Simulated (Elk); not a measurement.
Runs of Elk 11.2.3 (patched build) on AlN. Symmetry: F-43m, No. 216, cubic system. Conventional cell: a = 4.368 Å, b = 4.368 Å, c = 4.368 Å, α = 90.00°, β = 90.00°, γ = 90.00°. Al (site symmetry -43m) has 4 N at 1.89 Å as nearest neighbours. N (site symmetry -43m) is surrounded by 4 Al at 1.89 Å. Measurements of this composition are mostly on another form, of space group No. 186.

| task | level | potentials or basis | muffin-tin radii | gmaxvr | lmaxapw | nxlo | lorbcnd | rgkmax | gap on the mesh (eV) |
| --- | --- | --- | --- | --- | --- | --- | --- | --- | --- |
| single point | PBE | APW+lo | N 1.5, Al 1.83 bohr | 14 | 9 | - | - | 8 | 3.32 |
| band structure | TB-mBJ | APW+lo | Al 1.83, N 1.5 bohr | 14 | 9 | - | - | 8 | 4.84 |
| single point | PBE | APW+lo converged | N 1.5, Al 1.83 bohr | 20 | 10 | 2 | yes | 10 | 3.32 |
| band structure | PBEsol | APW+lo | Al 1.83, N 1.5 bohr | 14 | 9 | - | - | 8 | (a) |
| band structure | LDA | APW+lo | Al 1.83, N 1.5 bohr | 14 | 9 | - | - | 8 | 3.24 |

Alike in all rows: no spin polarisation; cell as given; k mesh 10 × 10 × 10; smearing fermi-dirac 0.05 eV.

**Question.** Fill in the values left out.

**Answer.** (a) 3.19.

Caveats: this is a model potential without an energy functional, so only levels have meaning (some runs).

A k mesh can miss the band edges.

Not every run made on this cell is shown here.

Wall times with 2 atoms in the input: LDA band structure, 40 s on 4 threads; PBEsol band structure, 44 s on 4 threads; PBE single point (2 runs), 18 s to 2 min each on 2 threads; TB-mBJ band structure, 2.1 min on 4 threads. They ran on AMD EPYC 7R43 (Zen 3) or AMD EPYC 9R45 (Zen 5). Launch command of the longest: `OMP_NUM_THREADS=4 elk`. Each time covers all that its run computed. The hosts were shared with other jobs.
